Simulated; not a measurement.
Crystal: MnRh.

```
Rh Mn
1.0
     3.04400    0.00000    0.00000
     0.00000    3.04400    0.00000
     0.00000    0.00000    3.04400
Rh Mn
1 1
Direct
  0.50000 0.50000 0.50000
  0.00000 0.00000 0.00000
```

- Program: an electronic-structure code
- Task: single point
- Functional: PBEsol
- Potentials or basis: built-in PAW
- Cutoff: 420 eV (not typed: the program's choice for these potentials)
- k mesh: 9 × 9 × 9
- Occupations: fermi-dirac, width 0.05 eV
- Spin: collinear spin, ferromagnetic start
- Starting moments: [0.6, 4.0] μB

On this cell: pressure -10.2 GPa; largest force zero by symmetry; net moment 4.08 μB per cell; site moments Rh +0.51; Mn +3.46 μB; band gap on the k mesh none (metal or under the smearing width).

The same run follows on a disturbed copy (atoms moved at random, drawn with an rms of 0.05 Å):

```xyz
2
Lattice="3.0440 0.0000 0.0000 0.0000 3.0440 0.0000 0.0000 0.0000 3.0440" Properties=species:S:1:pos:R:3 pbc="T T T"
Rh    1.5745    1.4887    1.5561
Mn   -0.0133   -0.0475    0.0317
```

Problem. What changes?

Solution. The energy (extrapolated to zero smearing) moves by +6.2 meV/atom; pressure -9.9 GPa; largest force 0.369 eV/Å; net moment 4.08 μB per cell; site moments Rh +0.51; Mn +3.44 μB; band gap on the k mesh none (metal or under the smearing width).

Forces in eV/Å, atoms in the order of the input:
```
Rh  -0.360 -0.079 -0.013
Mn   0.360  0.079  0.013
```

Stress tensor (GPa, compression positive):
```
-10.07   0.07   0.01
  0.07  -9.83   0.00
  0.01   0.00  -9.81
```

Caveats: the PAW data sets come from PBE, with cores solved anew for the run's functional, which leaves a small shift of forces and pressure.

Run times: of two timed runs behind this (PBEsol single point; inputs of 2 atoms), the shorter took 3 s of wall time and the longer 36 s, on one thread of Intel Xeon at 2.3 GHz. Launch command: `dft run input.yaml --threads 1 --pin off --max-ram 3584MiB --backend cpu --events-out ev --progress --plain --runs-dir out`. The hosts were shared, so the times are rough. The program was a development build.
